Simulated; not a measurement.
SrCd, DFT, PBE, all-electron PAW with datasets made for the crystal, scalar-relativistic, run on 1 thread of Arm Neoverse V1 on a shared host.

The cell is COD entry 2310286, as deposited and not checked against the literature; nothing was relaxed. The listed cell was then made from it by scaling, straining or moving an atom.

Command: `dft run input.yaml --threads 1 --pin off --max-ram 2048MiB --backend cpu --events-out ev --progress --plain --runs-dir out`

```yaml
crystal:
  lattice:
    - [4.003, -0.08006, -0.08006]
    - [-0.08006, 4.003, -0.08006]
    - [-0.08006, -0.08006, 4.003]
  atoms:
    - { symbol: Sr, position: [0.5, 0.5, 0.5] }
    - { symbol: Cd, position: [0.0, 0.0, 0.0] }
kpoints:
  mp_grid: { grid: [10, 10, 10] }
scf:
  occupations: { method: fermi_dirac, width: 0.08 }
hamiltonian:
  xc: pbe
  pseudopotentials: { kind: all_electron, datasets: crystal }
output:
  forces: true
  stress: true
  eigenvalues: true
  efg: { contact_densities: true }
```

(1) How large is the problem that the program sets up?

(2) Estimate the wall time and the peak memory.

(3) And the same cell and mesh by full-potential LAPW, asked for forces, stress, eigenvalues, on the same hardware?

(4) And the same cell and mesh by frozen-core PAW, asked for forces, stress, eigenvalues, efg, on the same hardware?

Answers

(1) 116 irreducible k-points, 521 plane waves at Γ, 16 bands.

(2) 18 s of wall time for 9 SCF iterations, with a peak of 0.57 GiB. Times on shared machines scatter by tens of per cent.

(3) 33 s, peak memory 0.49 GiB.

(4) 9.5 s, peak memory 0.42 GiB.
